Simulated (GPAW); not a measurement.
Runs of GPAW 26.7.0 on TiPt3. Symmetry: Pm-3m, No. 221, cubic system. The conventional cell has a = 3.897 Å, b = 3.897 Å, c = 3.897 Å, α = 90.00°, β = 90.00°, γ = 90.00°. Pt (site symmetry 4/mmm) is surrounded by 8 Pt at 2.76 Å and 4 Ti at 2.76 Å. Around Ti (site symmetry m-3m) lie 12 Pt at 2.76 Å. 

```tsv
task	level	potentials or basis	cell	optimizer	fmax	max steps	convergence	band path	gap on the mesh (eV)	pressure (GPa)	V0 of scaled cells (Å³/atom)	relaxed volume (Å³/atom)	B0 (GPa)
relaxation of cell and atoms	PBEsol+D3(BJ)	PAW data sets generated in the run's folder for this functional, pw	relaxed	BFGS	0.02 eV/Å	60	density=1e-05 forces=0.0001	-	none	0.0	-	14.37	-
relaxation of cell and atoms	PBEsol+D3(BJ)+ATM	PAW data sets generated in the run's folder for this functional, pw	relaxed	BFGS	0.02 eV/Å	60	density=1e-05 forces=0.0001	-	none	0.1	-	14.50	-
band structure	PBEsol	PAW data sets generated in the run's folder for this functional, pw	as given	-	-	-	-	GXMGRX,MR	-	0.4	-	-	-
relaxation of cell and atoms	PBEsol	PAW data sets generated in the run's folder for this functional, pw	relaxed	BFGS	0.02 eV/Å	60	density=1e-05 forces=0.0001	-	none	0.0	-	(a)	-
equation of state	PBE	GPAW PAW data sets (gpaw-data 1.2.1), pw	as given	-	-	-	-	-	-	-	15.39	-	233
relaxation of cell and atoms	PBEsol+D4	PAW data sets generated in the run's folder for this functional, pw	relaxed	BFGS	0.02 eV/Å	60	density=1e-05 forces=0.0001	-	none	0.1	-	14.61	-
equation of state	PBEsol	PAW data sets generated in the run's folder for this functional, pw	as given	-	-	-	-	-	-	-	14.83	-	262
equation of state	LDA	the program's PAW data sets (release 1.2.1) made for this functional, pw	as given	-	-	-	-	-	-	-	14.50	-	(c)
single point	PBEsol	PAW data sets generated in the run's folder for this functional, pw	as given	-	-	-	-	-	none	0.4	-	-	-
band structure	LDA	the program's PAW data sets (release 1.2.1) made for this functional, pw	as given	-	-	-	-	GXMGRX,MR	-	-5.6	-	-	-
relaxation of cell and atoms	PBEsol+D3	PAW data sets generated in the run's folder for this functional, pw	relaxed	BFGS	0.02 eV/Å	60	density=1e-05 forces=0.0001	-	none	0.0	-	(b)	-
```

Alike in all rows: no spin polarisation; k mesh 7 × 7 × 7; cutoff (eV) 600; smearing fermi-dirac 0.05 eV.

Q: Estimate the missing entries.

A: (a) 14.82; (b) 14.38; (c) 279.

Caveats: the real-space grid changes only in steps as the cell moves (some runs); pairwise dispersion overbinds metals, which lowers pressure and volume (some runs).

A k mesh can miss the band edges, and the runs leave out spin-orbit coupling on Pt.

A gap of «none» marks a metal or a gap under the smearing width.

Not every run made on this cell is shown here.

Time and hardware: 11 timed runs behind this (inputs of 4 atoms) needed 67 s to 6.2 min of wall time each (median 2.4 min), on one thread of various AMD EPYC, Arm Neoverse and Intel Xeon processors. Of these: PBEsol single point, 67 s; LDA band structure, 2.3 min; PBEsol band structure, 2.4 min; PBEsol+D3(BJ) cell relaxation, 2.7 min; PBE equation of state, 5 min; PBEsol equation of state, 6.2 min. This isn't a like-for-like benchmark. The hosts were shared, so the times are rough.
